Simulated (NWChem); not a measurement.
**doublet C3H6O+: levels of theory compared**

Wanted: a comparison of 6 runs (UHF/STO-3G, UHF/3-21G, UPBE0/cc-pVDZ, UB3LYP/6-31G*, UM06-2X/cc-pVDZ) of doublet C3H6O+. 

Program for the calculation: NWChem 7.3.0.

38 further runs of the same task are left out: 38 set aside as unsound or not needed.

**Experimental background.**

Propanal, $\mathrm{C_3H_6O}$: measurements on the syn conformer, with gauche for comparison

Millimetre and submillimetre spectroscopy of commercial propanal vapour at about 2 Pa gives the rotational constants of both conformers. For syn, the lower in energy, the vibrational ground state has $A = 16669.62642 \pm 0.00015$, $B = 5893.503711 \pm 0.000049$ and $C = 4598.982111 \pm 0.000048$ MHz, in Watson's A reduction and with one-standard-deviation uncertainties [1]. For gauche, the constants are $A = 26250.664 \pm 0.015$, $B = 4314.9205 \pm 0.0012$ and $C = 4148.0185 \pm 0.0012$ MHz; these are means over the two ground-state substates, fitted in the S reduction [1]. Zero-point motion separates all these constants from those of a static equilibrium geometry by far more than the fit uncertainties, typically by something of the order of 1%.

Stark-effect measurements, quoted from earlier work, give syn dipole components of 1.71 D along the $a$ axis and 1.85 D along $b$; the $c$ component vanishes by the $C_S$ symmetry [1]. The $a$ component of gauche, also an earlier result, is $2.645 \pm 0.005$ D [1]. Each component refers to the principal axes of its own conformer, so the two $a$ values are not rival measurements of one quantity.

Far-infrared spectroscopy, again earlier work, places the first excited aldehyde torsion of syn $135.1\ \mathrm{cm^{-1}}$ above the ground state, and the first excited methyl torsion at $219.9\ \mathrm{cm^{-1}}$ [1]. The methyl-torsion assignments of syn and gauche were interchanged between one earlier study and another [1].

Reflection-absorption infrared spectroscopy of propanal ice exposed to hydrogen atoms at 10 K, followed through an annealing series, shows a band at $860\ \mathrm{cm^{-1}}$ assigned to the $\mathrm{CH_3}$ rocking mode of propanal [2]. This value belongs to the condensed phase, not to the free molecule.

Sources

[1] "Millimeter and Submillimeter Wave Spectroscopy of Propanal" (2017, arXiv:1707.02148)
[2] "Formation of interstellar propanal and 1-propanol ice: a pathway involving solid-state CO hydrogenation" (2019, arXiv:1905.07801)

The runs below aren't set against these values.

## 1. The molecule

C3H6O+: 10 atoms, total charge +1, spin state doublet. SMILES of the parent species: `CCC=O`. The shape is that of a PBE0-D4/def2-TZVP optimisation. That shape belongs to the parent species and isn't relaxed for this state.

Bond lengths: C1–C2 1.524 Å, C2–C3 1.499 Å, C3–O4 1.200 Å, C1–H5 1.091 Å, C1–H6 1.093 Å, C1–H7 1.092 Å, C2–H8 1.091 Å, C2–H9 1.098 Å, C3–H10 1.115 Å. Some angles: C1–C2–C3 111.5°, C2–C3–O4 125.2°, C1–C2–H8 112.1°, C1–C2–H9 109.4°, C3–C2–H8 108.7°, C3–C2–H9 106.9°, C2–C1–H5 110.8°, C2–C1–H6 111.3°, C2–C1–H7 111.1°, C2–C3–H10 114.5°.

## 2. A single-point energy at UHF/STO-3G (run 1)

Input file run.nw:

```
echo
start run
memory stack 880 mb heap 220 mb global 1100 mb
charge 1

geometry noautosym nocenter noautoz
  C    -0.707700    0.551310    0.734520
  C     0.009990   -0.611320    0.059310
  C     0.904630   -0.138160   -1.046290
  O     0.876860   -0.536860   -2.177460
  H    -1.291210    0.203260    1.587990
  H     0.002580    1.297550    1.100060
  H    -1.389300    1.048470    0.041120
  H    -0.687970   -1.346680   -0.344940
  H     0.650120   -1.119310    0.792320
  H     1.632020    0.651720   -0.746620
end

basis spherical bse
  * library STO-3G
end

scf
  doublet
  uhf
  thresh 1e-08
  maxiter 80
end

task scf
```

On the command line:

```sh
$ nwchem run.nw > run.out
```

Log:

```text
[...]
  functions       =    26
[...]
  wavefunction    = UHF
[...]
         Total SCF energy =   -189.284478925645
      One electron energy =   -479.892169322985
      Two electron energy =    173.542492688584
 Nuclear repulsion energy =    117.065197708755
                       Sz =      0.5000
                 Sz(Sz+1) =      0.7500
                      S^2 =      0.8031
[...]
```

Wall time 2.2 s (1 thread of Intel Xeon 6975P-C (Granite Rapids), shared host); peak memory 0.1 GiB.

## 3. The energy at UHF/3-21G (run 2)

Input file job.nw:

```
start job
memory stack 880 mb heap 220 mb global 1100 mb
charge 1
geometry units angstrom noautosym nocenter noautoz
  C    -0.707700    0.551310    0.734520
  C     0.009990   -0.611320    0.059310
  C     0.904630   -0.138160   -1.046290
  O     0.876860   -0.536860   -2.177460
  H    -1.291210    0.203260    1.587990
  H     0.002580    1.297550    1.100060
  H    -1.389300    1.048470    0.041120
  H    -0.687970   -1.346680   -0.344940
  H     0.650120   -1.119310    0.792320
  H     1.632020    0.651720   -0.746620
end
basis spherical bse
  * library 3-21G
end
scf
  doublet
  uhf
  thresh 1e-08
  maxiter 80
  print low
end
task scf energy
```

On the command line:

```sh
$ nwchem job.nw > job.out
```

Log:

```text
[...]
  functions       =    48
[...]
  wavefunction    = UHF
[...]
         Total SCF energy =   -190.558355787154
      One electron energy =   -481.310217029033
      Two electron energy =    173.686663533124
 Nuclear repulsion energy =    117.065197708755
                       Sz =      0.5000
                 Sz(Sz+1) =      0.7500
                      S^2 =      0.7830
[...]
```

Run time: 3.3 s. Hardware: 1 thread of Intel Xeon 6975P-C (Granite Rapids), shared host; peak memory 0.1 GiB.

## 4. A single-point energy at UPBE0/cc-pVDZ (run 3)

Input file run.py:

```python
from ase import Atoms
from ase.calculators.nwchem import NWChem

mol = Atoms('CCCOHHHHHH', positions=[
    [-0.707700, 0.551310, 0.734520],
    [0.009990, -0.611320, 0.059310],
    [0.904630, -0.138160, -1.046290],
    [0.876860, -0.536860, -2.177460],
    [-1.291210, 0.203260, 1.587990],
    [0.002580, 1.297550, 1.100060],
    [-1.389300, 1.048470, 0.041120],
    [-0.687970, -1.346680, -0.344940],
    [0.650120, -1.119310, 0.792320],
    [1.632020, 0.651720, -0.746620],
])

calc = NWChem(
    label='c3h6o',
    theory='dft',
    memory='2200 mb',
    basis='cc-pVDZ',
    basispar='spherical bse',
    charge=1,
    dft={'xc': 'pbe0', 'mult': '2', 'grid': 'xfine', 'convergence': 'energy 1e-08', 'iterations': '100', 'mulliken': None, 'print': 'low'},
    task='energy',
)
mol.calc = calc

print("Total energy (eV):", round(mol.get_potential_energy(), 6))
```

On the command line:

```sh
$ export ASE_NWCHEM_COMMAND="nwchem PREFIX.nwi > PREFIX.nwo"
$ python run.py
```

Log:

```text
Total energy (eV): -5240.10773
```

The calculator wrote c3h6o.nwi:

```
title "c3h6o"

permanent_dir c3h6o

scratch_dir c3h6o

start c3h6o

geometry units angstrom nocenter noautosym noautoz
  C  -7.0770000000000000e-01 5.5130999999999997e-01 7.3451999999999995e-01
  C  9.9900000000000006e-03 -6.1131999999999997e-01 5.9310000000000002e-02
  C  9.0463000000000005e-01 -1.3816000000000001e-01 -1.0462899999999999e+00
  O  8.7685999999999997e-01 -5.3686000000000000e-01 -2.1774600000000000e+00
  H  -1.2912100000000000e+00 2.0326000000000000e-01 1.5879900000000000e+00
  H  2.5799999999999998e-03 1.2975500000000000e+00 1.1000600000000000e+00
  H  -1.3893000000000000e+00 1.0484700000000000e+00 4.1119999999999997e-02
  H  -6.8796999999999997e-01 -1.3466800000000001e+00 -3.4494000000000002e-01
  H  6.5012000000000003e-01 -1.1193100000000000e+00 7.9232000000000002e-01
  H  1.6320200000000000e+00 6.5171999999999997e-01 -7.4661999999999995e-01
end

charge 1

memory 2200 mb

basis spherical bse noprint
   * library cc-pVDZ
end

dft
  xc pbe0
  mult 2
  grid xfine
  convergence energy 1e-08
  iterations 100
  mulliken
  print low
end

task dft energy
```

c3h6o.nwo:

```text
Northwest Computational Chemistry Package (NWChem) 7.3.0
             --------------------------------------------------------

           Job information
           ---------------

    nwchem branch   = 7.3.0
    use scalapack   = T
    input           = c3h6o.nwi
    prefix          = c3h6o.
    data base       = c3h6o/c3h6o.db
    status          = startup
    nproc           =        1

           Memory information
           ------------------

    heap     =     72089596 doubles =      550.0 Mbytes
    stack    =     72089601 doubles =      550.0 Mbytes
    global   =    144179200 doubles =     1100.0 Mbytes (distinct from heap & stack)
    total    =    288358397 doubles =     2200.0 Mbytes
    verify   = yes
    hardfail = no

[... 37 lines left out ...]
            Nuclear Dipole moment (a.u.)
[... 90 lines left out ...]
   convergence    iter        energy       DeltaE   RMS-Dens  Diis-err    time
[... 13 lines left out ...]
         Total DFT energy =     -192.570408778919
      One electron energy =     -483.726061248600
           Coulomb energy =      200.595414832205
    Exchange-Corr. energy =      -26.504960071278
 Nuclear repulsion energy =      117.065197708755
[... 41 lines left out ...]
     ------------------------------------------
      Spin Density - Lowdin Population Analysis
     ------------------------------------------

    Atom       Charge   Shell Charges
 -----------   ------   -------------------------------------------------------
    1 C    6     0.02   0.00 -0.00 -0.00  0.01  0.00  0.00
    2 C    6     0.11   0.00  0.01 -0.00  0.10  0.01 -0.00
    3 C    6     0.04   0.00 -0.01 -0.01 -0.01 -0.02  0.08
[... 6 lines of this table left out ...]
   10 H    1     0.10   0.08  0.02 -0.00

     --------------------------
     Expectation value of S2:
     --------------------------
      <S2> =      0.7577 (Exact =     0.7500)

 Task  times  cpu:       71.1s     wall:       71.1s
 Total times  cpu:       71.1s     wall:       71.1s
```

Run time: 72 s. Hardware: 1 thread of Intel Xeon 6975P-C (Granite Rapids), shared host; peak memory 0.15 GiB.

Runs 4 to 5 aren't shown in full; the table further down has their settings and results.

## 5. A single-point energy at UM06-2X/cc-pVDZ (run 6)

Input file sp.nw:

```
start sp
title "C3H6O M06-2X"
memory total 2200 mb
charge 1
geometry noautosym nocenter noautoz
   C       -0.707700       0.551310       0.734520
   C        0.009990      -0.611320       0.059310
   C        0.904630      -0.138160      -1.046290
   O        0.876860      -0.536860      -2.177460
   H       -1.291210       0.203260       1.587990
   H        0.002580       1.297550       1.100060
   H       -1.389300       1.048470       0.041120
   H       -0.687970      -1.346680      -0.344940
   H        0.650120      -1.119310       0.792320
   H        1.632020       0.651720      -0.746620
end
basis spherical bse
   * library cc-pVDZ
end
dft
   xc m06-2x
   mult 2
   grid xfine
   convergence energy 1e-08
   iterations 100
   mulliken
end
task dft energy
```

On the command line:

```sh
$ nwchem sp.nw > sp.out
```

Log:

```text
[...]
          Wavefunction type:  spin polarized.
          No. of atoms     :    10
          No. of electrons :    31
[...]
          Charge           :     1
          Spin multiplicity:     2
[...]
          AO basis - number of functions:    86
[...]
              XC Information
              --------------
                       M06-2X Method XC Functional
                     Hartree-Fock (Exact) Exchange  0.540
                        M06-2X Exchange Functional  1.000
                      M06-2X Correlation Potential  1.000
[...]
 d= 0,ls=0.0,diis     1   -192.5384233221 -3.10D+02  7.04D-03  2.88D-01     7.6
[...]
 d= 0,ls=0.0,diis    13   -192.6975433424 -7.48D-09  4.53D-07  7.73D-10   100.3
[...]
         Total DFT energy =     -192.697543342407
      One electron energy =     -483.611979863419
           Coulomb energy =      200.479377187425
    Exchange-Corr. energy =      -26.630138375169
 Nuclear repulsion energy =      117.065197708755
[...]
      Total Density - Mulliken Population Analysis
     ---------------------------------------------
    Atom       Charge   Shell Charges
 -----------   ------   -------------------------------------------------------
    1 C    6     6.10   2.01  0.65  0.42  2.11  0.87  0.04
    2 C    6     6.13   2.01  0.67  0.45  2.10  0.83  0.06
    3 C    6     5.77   2.01  0.75  0.42  1.94  0.52  0.13
    4 O    8     7.84   2.01  0.91  0.90  2.69  1.32  0.02
    5 H    1     0.87   0.72  0.12  0.03
    6 H    1     0.91   0.74  0.14  0.03
    7 H    1     0.89   0.73  0.13  0.03
    8 H    1     0.86   0.73  0.10  0.03
    9 H    1     0.84   0.72  0.09  0.03
   10 H    1     0.79   0.68  0.08  0.03
[...]
      <S2> =      0.7594 (Exact =     0.7500)
[...]
```

It took 1.7 min on 1 thread of Intel Xeon 6975P-C (Granite Rapids), shared host; peak memory 0.14 GiB.

## 6. The series

```tsv
run	level	iteration cap	module	energy (Eh)	HOMO energy (eV)	LUMO energy (eV)	⟨S²⟩	wall time
1	UHF/STO-3G	80	scf	-189.284479	-18.65	-3.88	0.803	2.2 s
2	UHF/3-21G	80	scf	-190.558356	–	–	0.783	3.3 s
3	UPBE0/cc-pVDZ	100	dft	-192.570409	–	–	0.758	72 s
4	UB3LYP/6-31G* (spherical functions)	100	dft	-192.782433	-15.59	-12.57	0.756	49 s
5	UB3LYP/6-31G* (Cartesian functions)	100	dft	-192.785723	-15.59	-12.58	0.756	52 s
6	UM06-2X/cc-pVDZ	100	dft	-192.697543	-17.08	-11.22	0.759	1.7 min
```

## 7. Results

```
                                 quantity          value
                      run 6: total energy  -192.69754 Eh
run 6: HOMO energy (highest over α and β)      -17.08 eV
 run 6: LUMO energy (lowest over α and β)      -11.22 eV
                              run 6: ⟨S²⟩          0.759
```

**Reading.** Totals of different functionals can't be ranked against each other. In run 1 the basis is minimal, so the values are rough. All runs together took 4.7 min, the longest 1.7 min.
